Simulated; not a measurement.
# Calculated electric field gradients for Sc2S3

The cell is a computed structure from the Materials Project (it need not be an observed phase), taken as it stands.

```
Sc S
1.0
     6.74855    0.00000    0.00000
     0.00000    6.19630    0.00000
     0.00000    0.00000    9.55926
Sc S
8 12
Direct
  0.60328 0.45496 0.50853
  0.39672 0.54504 0.00853
  0.89672 0.95496 0.00853
  0.10328 0.04504 0.50853
  0.50311 0.99632 0.26125
  0.49689 0.00368 0.76125
  0.99689 0.49632 0.76125
  0.00311 0.50368 0.26125
  0.81686 0.17189 0.67365
  0.18314 0.82811 0.17365
  0.68314 0.67189 0.17365
  0.31686 0.32811 0.67365
  0.82152 0.17435 0.34152
  0.17848 0.82565 0.84152
  0.67848 0.67435 0.84152
  0.32152 0.32565 0.34152
  0.56103 0.16077 0.01005
  0.43897 0.83923 0.51006
  0.93897 0.66077 0.51006
  0.06103 0.33923 0.01005
```

Sites (sets of like atoms) are named by element and the number of their first atom in this list.

Level of theory: DFT, r2SCAN, plane waves and PAW, scalar-relativistic, 500 eV cutoff, Γ-centred 4×5×3 k-points, Fermi–Dirac smearing 0.02 eV.

C_Q = eQV_zz/h, which is 24.18 MHz for Q = 1 b and V_zz = 10²¹ V/m²; η = (V_xx − V_yy)/V_zz. Directions are in the Cartesian axes of the cell vectors above, for the atom listed; none is given where the gradient is under 0.02 or η is above 0.95.

| site | first atom | first shell | V_zz (10²¹ V/m²) | η | direction of V_zz (x, y, z) |
| --- | --- | --- | --- | --- | --- |
| Sc1 | 1 | 6 S at 2.60–2.78 Å | -3.69 | 0.72 | 1.00 0.09 0.02 |
| Sc5 | 5 | 6 S at 2.49–2.64 Å | -2.16 | 0.57 | -0.58 0.73 0.35 |
| S9 | 9 | 4 Sc at 2.49–2.77 Å | -3.25 | 0.66 | 0.35 0.74 0.58 |
| S13 | 13 | 4 Sc at 2.50–2.78 Å | -3.13 | 0.70 | 0.35 0.74 -0.58 |
| S17 | 17 | 4 Sc at 2.60–2.64 Å | -3.43 | 0.61 | 0.77 0.64 0.02 |

Hardware: 1 thread of Intel Xeon Platinum 8259CL CPU @ 2.50GHz (Skylake/Cascade Lake) (x86_64; 44 cores open to the job, memory cap 2.5 GiB, no GPU), a shared host with a load of 0.6 a core. Wall time 3.2 min, CPU time 3.2 min, peak memory 1.6 GiB.
